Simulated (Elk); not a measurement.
## SmS under changes of volume

One of the cells (25.412 Å³/atom); the others are scaled copies at fixed shape and fractional positions:

```
CELL_PARAMETERS angstrom
0.00000 2.94000 2.94000
2.94000 0.00000 2.94000
2.94000 2.94000 0.00000
ATOMIC_POSITIONS crystal
Sm 0.50000 0.50000 0.50000
S 0.00000 0.00000 0.00000
```

| Property | Result |
| --- | --- |
| Program | Elk 11.2.3 (patched build) |
| Functional | PBEsol |
| Potentials or basis | APW+lo converged |
| rgkmax | 10 |
| k mesh | 8 × 8 × 8 |
| Occupations | fermi-dirac, width 0.05 eV |
| Spin | collinear spin, ferromagnetic start |
| Seed fields in the spheres | [5.0, 0.0] a.u. |

```tsv
volume (Å³/atom)	energy over the lowest point (meV/atom)	moment (μB per cell)
23.887	0.00	5.92
24.396	8.64	5.94
24.904	?	?
25.412	35.06	5.96
25.920	52.33	5.97
26.429	71.97	5.97
26.937	93.68	5.98
```

Problem. What does the run at 24.904 Å³/atom give?

Solution. Energy over the lowest point 20.47 meV/atom; moment 5.95 μB per cell.

Worked out: A Birch-Murnaghan fit of order 3 (a polynomial in V^(-2/3)) to the other rows has no minimum within the range. It gives 20.42 meV/atom at 24.904 Å³/atom, against the run's 20.47. A straight line through the other rows of the moment, of slope 0.0186 μB per Å³/atom, gives 5.95 μB, against the run's 5.95.

Energies are extrapolated to zero smearing.

Caveats: no other magnetic states were tried; the magnetic or orbital state may not be the lowest; without U or exact exchange the f levels are misplaced, which can close gaps and shift moments and volumes.

Timing: 7 timed runs behind this (PBEsol equation of state; inputs of 2 atoms) took 96 s to 1.7 min of wall time each (median 1.7 min), on 4 threads of Arm Neoverse V2. Launch command: `OMP_NUM_THREADS=4 elk`. The hosts were shared with other jobs.
